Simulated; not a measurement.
**Settings compared: W**

Input:

```yaml
crystal:
  lattice:
    - [-1.60817562, 1.60817562, 1.60817562]
    - [1.60817562, -1.60817562, 1.60817562]
    - [1.60817562, 1.60817562, -1.60817562]
  atoms:
    - { symbol: W, position: [0.0, 0.0, 0.0] }
  symmetry: { tolerance: 0.0003 }
kpoints:
  mp_grid: { grid: [8, 8, 8], shift: [0, 0, 0] }
magnetization:
  spin_polarized: false
scf:
  occupations: { method: fermi_dirac }
hamiltonian:
  pseudopotentials: { kind: paw }
  xc: r2scan
basis:
  ecutwfc: 500
output:
  forces: true
  stress: true
  eigenvalues: true
```

Run with:

```bash
dft run input.yaml --threads 1 --pin off --max-ram 2560MiB --backend cpu --events-out ev --progress --plain --runs-dir out
```

Origin of the cell: a database entry, scaled a little.

The smearing width isn't typed, so it takes its default of 0.1 eV.

Output of this run (shortened):

```
SCF iter   1: F=—  HF=-10397.260799 eV  Δρ=7.10e-3  dr2=2.65e-3  dr2_τ=4.66e-2
SCF iter   2: F=—  HF=-10397.274715 eV  Δρ=4.12e-3  dr2=6.34e-4  dr2_τ=1.23e-4
SCF iter   3: F=—  HF=-10397.275458 eV  Δρ=7.25e-4  dr2=2.34e-5  dr2_τ=1.49e-5
SCF iter   4: F=—  HF=-10397.275474 eV  Δρ=6.29e-5  dr2=1.58e-7  dr2_τ=1.93e-7
SCF iter   5: F=-10397.275474 eV  HF=-10397.275474 eV  Δρ=9.78e-6  dr2=2.87e-9  dr2_τ=2.72e-9
SCF iter   6: F=-10397.275474 eV  HF=-10397.275474 eV  Δρ=1.44e-6  dr2=1.15e-10  dr2_τ=1.32e-10
SCF 1 converged in 6 iterations: F = -10397.275474 eV  dr2 = 1.15e-10
SCF converged after 6 iterations
Free energy (F): -10397.275474 eV
Harris-Foulkes:  -10397.275474 eV  (|F-HF|=1.16e-10)
Internal energy: -10397.269683 eV  (E = F + TS)
E sigma→0 (E₀):  -10397.272579 eV
Entropy (-TS):   -0.005791 eV (-5.791 meV/atom)
Fermi energy:    21.087274 eV
--- Per-component energies (eV) ---
  E_band       = -112.309082
  E_kinetic    = 448.544161
  E_local      = -632.887031  (includes V_loc(G=0)·N_el)
  E_nonlocal   = 0.809099
  E_hartree    = 224.852843
  E_xc         = -248.357929
  E_vxc        = -258.877812  (∫ρ·V_xc dr)
  E_paw        = -8592.939165  (= ΣΔE_a)
  E_vpaw       = -132.943891  (= ΣTr[D̂ρ^β])
  E_aug_tail   = -0.000050  (compensation charges beyond the density's cutoff)
  E_vtau       = 13.340907  (kinetic-family band-sum trace: ∫τ·v_τ [+ j·A + Jᵃ·Aᵃ] dr)
  E_ewald      = -1596.703663
  E_core_change = -0.587949  (= ΣΔE_core)
  E_smearing   = -0.005791  (= −TS)
  Σ components = -10397.275474   (vs F -10397.275474, Δ=0.00e0)
--- Forces (eV/Å), atoms counted from 1 ---
  atom   1  W     -0.000000    -0.000000    -0.000000
  max |Σ_I F_I| component: 0.0 eV/Å
--- Stress (GPa, compression-positive) ---
      -12.943667      -0.000000       0.000000
       -0.000000     -12.943667      -0.000000
       -0.000000      -0.000000     -12.943667
  P = ⅓ Tr σ = -12.9437 GPa (-129.437 kbar)
```

The same input was run again with these changes:

1. `basis.ecutwfc` 500 → "600 eV"
2. `hamiltonian.xc` r2scan → pbe; `scf.lower_state_search` default → standard
3. `hamiltonian.hubbard` default → { sites: [{ species: W, l: d, u_eff: 3.0 }], double_counting: fll }
4. `kpoints.mp_grid.grid` [8, 8, 8] → [8, 7, 9]; `scf.max_iter` default → 75

```json
{"run": "base", "end": "converged", "SCF iterations": "6", "P (GPa)": "-12.94", "max force component (eV/Å)": "0.000", "moment (μB)": "–", "ΔE(σ→0) (meV/atom)": "0"}
{"run": "1", "end": "converged", "SCF iterations": "6", "P (GPa)": "-12.92", "max force component (eV/Å)": "0.000", "moment (μB)": "–", "ΔE(σ→0) (meV/atom)": "-2.14"}
{"run": "2", "end": "converged", "SCF iterations": "6", "P (GPa)": "-8.48", "max force component (eV/Å)": "0.000", "moment (μB)": "–", "ΔE(σ→0) (meV/atom)": "–"}
{"run": "3", "end": "converged", "SCF iterations": "7", "P (GPa)": "-9.93", "max force component (eV/Å)": "0.000", "moment (μB)": "–", "ΔE(σ→0) (meV/atom)": "–"}
{"run": "4", "end": "converged", "SCF iterations": "6", "P (GPa)": "-13.06", "max force component (eV/Å)": "0.000", "moment (μB)": "–", "ΔE(σ→0) (meV/atom)": "7.56"}
```

Energies are compared only where functional, datasets, charge and starting cell are the same.

Not properties of the system: run 4 (a mesh that breaks the symmetry).

Caveats of the base run: no moments, though an odd count or open d shells may carry them; no spin-orbit coupling, though heavy elements are present; the k mesh is coarse if the cell is a metal.

Run 4: the k mesh keeps only part of the crystal's symmetry.

The base run ran for 0.75 s on 1 thread of Intel(R) Xeon(R) 6975P-C (Granite Rapids) (shared host), peak memory 0.35 GiB, from the program's own first density.
